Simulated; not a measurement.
## FeSb2: single point with PBE

FeSb2:

```xyz
6
Lattice="5.8230 0.0000 0.0000 0.0000 6.5230 0.0000 0.0000 0.0000 3.1940" Properties=species:S:1:pos:R:3 pbc="T T T"
Sb    1.8156    0.9374    1.5970
Sb    4.0074    5.5856    1.5970
Sb    4.7271    2.3241    0.0000
Sb    1.0959    4.1989    0.0000
Fe    2.9115    3.2615    1.5970
Fe    0.0000    0.0000    0.0000
```

```yaml
Program: an electronic-structure code
Task: single point
Functional: PBE
Potentials_or_basis: built-in PAW
Cutoff: "420 eV (not typed: the program's choice for these potentials)"
k_mesh: 5 × 4 × 8
Occupations: gaussian, width 0.015 eV
Spin: collinear spin, ferromagnetic start
Starting_moments: "[0.0, 0.0, 0.0, 0.0, 3.0, 3.0] μB"
```

```
Pressure               : -0.2 GPa
Largest force          : 0.238 eV/Å
Band gap on the k mesh : 0.05 eV, indirect (least direct gap 0.23 eV)
Net moment             : 0.00 μB per cell
Absolute moment        : 0.00 μB per cell
```

Forces on the atoms (eV/Å):
```
Sb  -0.167  0.170  0.000
Sb   0.167 -0.170  0.000
Sb  -0.167 -0.170  0.000
Sb   0.167  0.170  0.000
Fe   0.000  0.000  0.000
Fe   0.000  0.000  0.000
```

Stress tensor (GPa, compression positive):
```
 0.43  0.00  0.00
 0.00  0.41  0.00
 0.00  0.00 -1.48
```

Levels at points of the mesh, in eV from the valence-band top:
Spin up:
```
             k point  band 43  band 44  band 45  band 46  band 47  band 48  band 49  band 50
  (0.00, 0.00, 0.00)    -0.53    -0.33    -0.29    -0.17     1.15     2.15     3.95     4.22
 (0.00, 0.00, -0.50)    -0.90    -0.90    -0.30    -0.30     0.24     0.24     1.49     1.49
 (0.00, -0.50, 0.00)    -0.38    -0.38    -0.19    -0.19     2.12     2.12     2.60     2.60
(0.00, -0.50, -0.50)    -0.86    -0.86    -0.45    -0.45     0.19     0.19     0.71     0.71
```
Spin down:
| k point | band 43 | band 44 | band 45 | band 46 | band 47 | band 48 | band 49 | band 50 |
| --- | --- | --- | --- | --- | --- | --- | --- | --- |
| (0.00, 0.00, 0.00) | -0.53 | -0.33 | -0.29 | -0.17 | 1.15 | 2.15 | 3.95 | 4.22 |
| (0.00, 0.00, -0.50) | -0.90 | -0.90 | -0.30 | -0.30 | 0.24 | 0.24 | 1.49 | 1.49 |
| (0.00, -0.50, 0.00) | -0.38 | -0.38 | -0.19 | -0.19 | 2.12 | 2.12 | 2.60 | 2.60 |
| (0.00, -0.50, -0.50) | -0.86 | -0.86 | -0.45 | -0.45 | 0.19 | 0.19 | 0.71 | 0.71 |

Run time: 46 s on 2 threads of Intel(R) Xeon(R) 6975P-C (Granite Rapids), with other jobs on the host, peak memory 1.8 GiB.

Caveat: the starting moments collapsed, and a magnetic state may lie lower; odd divisions of the mesh miss points on the zone boundary, where band edges often lie, so the gap on the mesh can be too wide; spin-orbit coupling is left out, which moves the levels of the heavy elements; the starting moments weren't kept. A k mesh can miss the band edges.
